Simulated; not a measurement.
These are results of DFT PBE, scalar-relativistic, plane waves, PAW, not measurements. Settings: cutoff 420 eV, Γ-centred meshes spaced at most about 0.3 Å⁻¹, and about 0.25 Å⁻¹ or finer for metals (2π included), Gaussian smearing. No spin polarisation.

Temperature and zero-point effects are left out.

Question: Order these relaxed structures of Bi2Te2O by energy, lowest first, with the energy over the lowest of them.
A.

```
CELL_PARAMETERS angstrom
5.17542 0.00000 0.00000
-2.58771 4.48205 0.00000
0.00000 0.00000 6.53344
ATOMIC_POSITIONS crystal
Bi 0.33333 0.66667 0.50000
Bi 0.66667 0.33333 0.50000
Te 0.33333 0.66667 0.00000
Te 0.66667 0.33333 0.00000
O 0.00000 0.00000 0.00000
```

B.

```
CELL_PARAMETERS angstrom
-3.08616 3.08616 5.18591
3.08616 -3.08616 5.18591
3.08616 3.08616 -5.18591
ATOMIC_POSITIONS crystal
Bi 0.79653 0.79653 0.00000
Bi 0.20347 0.20347 0.00000
Te 0.50000 0.50000 0.00000
Te 0.25000 0.75000 0.50000
O 0.00000 0.00000 0.00000
```

C.

```
CELL_PARAMETERS angstrom
4.22602 0.00000 0.00000
0.00000 4.22602 0.00000
0.00000 0.00000 16.37947
ATOMIC_POSITIONS crystal
Bi 0.50000 0.00000 0.14726
Bi 0.00000 0.50000 0.85274
Bi 0.00000 0.50000 0.42751
Bi 0.50000 0.00000 0.57249
Te 0.00000 0.50000 0.09278
Te 0.50000 0.00000 0.90722
Te 0.50000 0.00000 0.32395
Te 0.00000 0.50000 0.67605
O 0.00000 0.00000 0.50000
O 0.50000 0.50000 0.50000
```

Answer: C (0 meV/atom), B (546 meV/atom), A (785 meV/atom). Forms: C P4/nmm; B I-4m2; A P6/mmm. Counting O or Te atoms around Bi (for each partner element, those within 1.25 times its shortest distance or 1.15 times the sum of covalent radii, where it is the nearest in units of that sum or under 1.3; a plus sign parts groups by distance over the sum of covalent radii; a slash parts the counts of unlike sites): C has Bi 5/8+1; B has Bi 4; A has Bi 2. A holds Te–Te nets (shortest 2.99 Å) (bonds between like non-metal atoms; other contacts aren't counted). Origin: A and B, invented; C, reached from a Materials Project cell.

No dispersion correction is applied, so the spacing and binding between layers, chains or molecules are poorly described (P4/nmm), and this can change margins and order among such cells. These runs have no spin–orbit coupling, which can matter for Bi and Te. Cells relaxed within their symmetry can be saddle points. Some candidate types were left out of the draw beforehand, so a known form may be missing.
